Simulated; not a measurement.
## Ca2BN2Cl: gradients before and after relaxing the atoms

Start: a structure deposited in the COD, atoms as given.

Space group Pnma (No. 62); a = 11.6576, b = 3.8910, c = 8.9650 Å.

```
site  Wyckoff  site symmetry       x       y       z
 Ca1       4c            .m.  0.6697  0.2500  0.4503
 Ca5       4c            .m.  0.0896  0.2500  0.6090
   B       4c            .m.  0.3353  0.2500  0.8189
 N13       4c            .m.  0.2865  0.2500  0.6846
 N17       4c            .m.  0.8776  0.2500  0.5434
  Cl       4c            .m.  0.4388  0.2500  0.3474
```

One atom of each set is listed.

All values are calculated (DFT, PBE, plane waves and PAW, scalar-relativistic, 420 eV cutoff, Γ-centred 3×7×3 k-points, Fermi–Dirac smearing 0.02 eV), not measured.

The largest force at the start is 1.2 eV/Å. Relaxing the ions at fixed cell moves them by 0.016 Å at most (atom 13, N) and 0.010 Å rms.

```json
{"site": "Ca1", "moved (Å)": "0.008", "first shell before": "3 N at 2.35–2.56 Å, 3 Cl at 2.85–2.95 Å; also 1 B at 2.83 Å", "first shell after": "3 N at 2.34–2.56 Å, 3 Cl at 2.85–2.95 Å; also 1 B at 2.82 Å", "V_zz before (10²¹ V/m²)": "-3.30", "η before": "0.41"}
{"site": "Ca5", "moved (Å)": "0.001", "first shell before": "4 N at 2.39–2.54 Å, 2 Cl at 2.91 Å", "first shell after": "4 N at 2.39–2.54 Å, 2 Cl at 2.91 Å", "V_zz before (10²¹ V/m²)": "3.18", "η before": "0.81"}
{"site": "B", "moved (Å)": "0.010", "first shell before": "2 N at 1.33 Å, angle 176°", "first shell after": "2 N at 1.34–1.35 Å, angle 177°", "V_zz before (10²¹ V/m²)": "-3.45", "η before": "0.03"}
{"site": "N13", "moved (Å)": "0.016", "first shell before": "1 B at 1.33 Å", "first shell after": "1 B at 1.34 Å", "V_zz before (10²¹ V/m²)": "0.95", "η before": "0.32"}
{"site": "N17", "moved (Å)": "0.014", "first shell before": "1 B at 1.33 Å", "first shell after": "1 B at 1.35 Å", "V_zz before (10²¹ V/m²)": "0.81", "η before": "0.99"}
{"site": "Cl", "moved (Å)": "0.006", "first shell before": "5 Ca at 2.85–2.95 Å", "first shell after": "5 Ca at 2.85–2.95 Å", "V_zz before (10²¹ V/m²)": "-1.77", "η before": "0.56"}
```

Q: How do the gradients change?

A: 

```
site  V_zz after  η after  change of V_zz
 Ca1       -3.41     0.42           -0.11
 Ca5        3.22     0.76           +0.04
   B       -3.41     0.03           +0.04
 N13        0.91     0.23           -0.04
 N17        0.59     0.27           -0.22
  Cl       -1.69     0.61           +0.08
```

The largest change of V_zz is on N17, from 0.81 to 0.59. In per cent, |V_zz| changes by +1 to +3 on Ca, -1 on B, -28 to -4 on N, -5 on Cl (all sites that start above 0.5). Where |V_zz| stays above 0.1, η moves most on N17, from 0.99 to 0.27.

Of two timed runs behind this (inputs of 24 atoms), the shorter took 75 s of wall time and the longer 3.2 min, on one thread of Arm Neoverse V1. Launch command: `dft run input.yaml --threads 1 --pin off --max-ram 3072MiB --backend cpu --events-out ev --progress --plain --runs-dir out`. The hosts were shared, so the times are rough. The program was a development build.
